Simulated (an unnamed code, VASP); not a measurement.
# LiHF2: VASP beside the unnamed code

```
CELL_PARAMETERS angstrom
1.46698 0.84696 4.36669
-1.46698 0.84696 4.36669
0.00000 -1.69393 4.36669
ATOMIC_POSITIONS crystal
Li 0.00000 0.00000 0.00000
H 0.50000 0.50000 0.50000
F 0.41330 0.41330 0.41330
F 0.58670 0.58670 0.58670
```

Alike in both runs: task single point; functional r2SCAN; k mesh 3 × 3 × 3; occupations gaussian, width 0.1 eV; no spin polarisation.

```csv
,VASP,unnamed code
version,VASP 6.6.1,unnamed code
potentials or method,"VASP PAW PBE potentials, release 64 (Li_sv, H, F)","scalar-relativistic, plane waves, PAW"
plane-wave cutoff (eV),520,500
valence electrons in the cell,18,18
```

|  | VASP | unnamed code | unnamed code less VASP |
| --- | --- | --- | --- |
| gap on the k mesh at the Fermi level (eV) | 9.30 | 9.26 | -0.037 |
| least direct gap on the mesh (eV) | 9.47 | 9.42 | -0.050 |
| rms of the force components (eV/Å) | 0.007 | 0.032 | +0.0254 |

Atom by atom the forces differ by 0.039 eV/Å (rms over components). With one functional, cell and mesh, what is left measures potentials, basis and numerics.

Caveats: the k mesh is coarse (spacing up to 0.84 Å⁻¹), so the values aren't converged; the PAW data sets were made with another functional, which shifts forces and pressure a little (VASP); an odd mesh through Γ misses points on the zone boundary, where band edges often lie. r2SCAN opens gaps a little over a GGA but as a rule still falls short of measured ones.

How long it took:

- unnamed code: 4.8 s of wall time on 1 thread (processor not recorded), started by `dft run input.yaml --threads 1 --pin off --max-ram 1331MiB --backend cpu --events-out ev --progress --plain --runs-dir out`.

Each run was timed once on a host shared with other jobs, which can slow it. A time includes anything else that the run computed. The unnamed code was a development build. These times show the scale of the cost.
